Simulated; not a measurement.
Before relaxation, 1 PH3 a cell, upright, over a bridge Cl-Cl site (Si, Fd-3m (No. 227), (1 1 1) face):

```
CELL_PARAMETERS angstrom
7.66719 0.00000 0.00000
-3.83359 6.63998 0.00000
0.00000 0.00000 27.50485
ATOMIC_POSITIONS crystal
Si 0.66667 0.33333 0.34321
Si 0.66667 0.83333 0.34321
Si 0.16667 0.33333 0.34321
Si 0.16667 0.83333 0.34321
Si 0.50000 0.50000 0.37166
Si 0.50000 0.00000 0.37166
Si 0.00000 0.50000 0.37166
Si 0.00000 0.00000 0.37166
Si 0.00000 0.50000 0.45695
Si 0.00000 0.00000 0.45695
Si 0.50000 0.50000 0.45695
Si 0.50000 0.00000 0.45695
Si 0.83333 0.66667 0.48505
Si 0.83333 0.16667 0.48505
Si 0.33333 0.66667 0.48505
Si 0.33333 0.16667 0.48505
H 0.66667 0.33333 0.28861
H 0.66667 0.83333 0.28861
H 0.16667 0.33333 0.28861
H 0.16667 0.83333 0.28861
Cl 0.83333 0.66667 0.56035
Cl 0.83333 0.16667 0.56035
Cl 0.33333 0.66667 0.56035
Cl 0.33333 0.16667 0.56035
P 0.57089 0.77355 0.65825
H 0.36021 0.62858 0.66725
H 0.58333 0.66667 0.61598
H 0.64368 0.67697 0.69152
```

Level of theory: DFT PBE+D3(BJ), scalar-relativistic, plane waves, PAW. Plane waves to 420 eV, a k mesh through Γ of 3×3×1 on the computed 28-atom cell and Gaussian smearing (0.05 eV); no spin polarisation. The cell repeats along c with a dipole correction in the vacuum.

Atoms 1, 2, 3, 4, 5, 6, 7, 8 (counted from 1) are held. The cell is fixed. Force threshold 0.04 eV/Å.

| step | E − E_final (eV) | largest force (eV/Å) |
| --- | --- | --- |
| 1 | 0.214 | 0.748 |
| 2 | 0.091 | 0.302 |
| 3 | 0.050 | 0.206 |
| 4 | 0.028 | 0.045 |
| 5 | 0.022 | 0.040 |
| 6 | 0.021 | 0.201 |
| 7 | 0.018 | 0.082 |
| 8 | 0.015 | 0.013 |
| 9 | 0.018 | 0.382 |
| 10 | 0.013 | 0.087 |
| 11 | 0.012 | 0.103 |
| 12 | 0.011 | 0.117 |
| 13 | 0.009 | 0.089 |
| 14 | 0.008 | 0.105 |
| 15 | 0.007 | 0.132 |
| 16 | 0.006 | 0.116 |
| 17 | 0.005 | 0.079 |
| 18 | 0.004 | 0.166 |
| 19 | 0.004 | 0.109 |
| 20 | 0.003 | 0.006 |
| 21 | 0.003 | 0.005 |
| 22 | 0.002 | 0.085 |
| 23 | 0.001 | 0.144 |
| 24 | 0.000 | 0.061 |
| 25 | 0.000 | 0.004 |

Q: What is the final structure?

A:
```
CELL_PARAMETERS angstrom
7.66719 0.00000 0.00000
-3.83359 6.63998 0.00000
0.00000 0.00000 27.50485
ATOMIC_POSITIONS crystal
Si 0.66667 0.33333 0.34321
Si 0.66667 0.83333 0.34321
Si 0.16667 0.33333 0.34321
Si 0.16667 0.83333 0.34321
Si 0.50000 0.50000 0.37166
Si 0.50000 0.00000 0.37166
Si 0.00000 0.50000 0.37166
Si 0.00000 0.00000 0.37166
Si 0.99963 0.49968 0.45688
Si 0.99996 0.00001 0.45696
Si 0.49988 0.49977 0.45697
Si 0.49993 0.99992 0.45697
Si 0.83332 0.66661 0.48492
Si 0.83321 0.16652 0.48501
Si 0.33293 0.66635 0.48481
Si 0.33324 0.16648 0.48507
H 0.66644 0.33318 0.28858
H 0.66663 0.83325 0.28858
H 0.16676 0.33333 0.28858
H 0.16672 0.83336 0.28858
Cl 0.83408 0.66677 0.56022
Cl 0.83399 0.16631 0.56028
Cl 0.33138 0.66500 0.56012
Cl 0.33348 0.16644 0.56037
P 0.66616 0.88053 0.67487
H 0.48206 0.87593 0.66335
H 0.59766 0.68585 0.65422
H 0.59678 0.79918 0.72237
```

The end is the local minimum or symmetric point that this start leads to. The slab is only 3.9 Å thick, so the energy isn't converged with thickness.

Cost: 1 run of about 24 core-minutes, on Intel Xeon Platinum 8259CL (Skylake/Cascade Lake) (shared hosts).